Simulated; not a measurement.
Theory: DFT PBE, scalar-relativistic, plane waves, PAW. All cells share a 420 eV cutoff and Γ-centred k meshes spaced at most about 0.3 Å⁻¹ (about 0.25 or finer for metals, 2π included). Spin is collinear in cells that carry moments; the others ran without spin or lost their moments.

Temperature and zero-point effects are left out.

Compare these two cells of CoP, each relaxed at this level.

A. (no moments)

```
Co P
1.0
     0.00000    2.31079    2.31079
     2.31079    0.00000    2.31079
     2.31079    2.31079    0.00000
Co P
1 1
Direct
  0.50000 0.50000 0.50000
  0.00000 0.00000 0.00000
```

B. (parallel moments up to 0.5 μB)

```
Co P
1.0
     2.73911    0.00000    0.00000
     0.00000    2.73911    0.00000
     0.00000    0.00000    2.96042
Co P
1 1
Cartesian
  0.0000 0.0000 0.0000
  1.3696 1.3696 1.4802
```

Question: Which form is favoured at zero pressure, and by what margin per atom?

Answer: B is lower, by 12 meV/atom. A has the rock salt type, space group Fm-3m (No. 225), 12.3 Å³/atom and no gap on its mesh; B has the tetragonally distorted caesium chloride type, space group P4/mmm (No. 123), 11.1 Å³/atom and no gap. Counting P atoms around Co (those within 1.25 times the shortest such distance or 1.15 times the sum of covalent radii), A has Co 6 and B has Co 8. Their magnetic states differ too, which can make part of the margin. The denser one is the lower, and pressure would at first widen the difference. Both come from invented guesses. The lowest form computed isn't among them: it has the MnP type, space group Pnma (No. 62), 11.5 Å³/atom, is reached from a Materials Project cell and lies 0.53 eV/atom below the best shown.

For metals, differences of a few meV/atom aren't resolved. Another magnetic order may lie lower. Cells relaxed within their symmetry can be saddle points. Some structure types and database cells were kept out of the candidates from the start, so a known form may be missing.
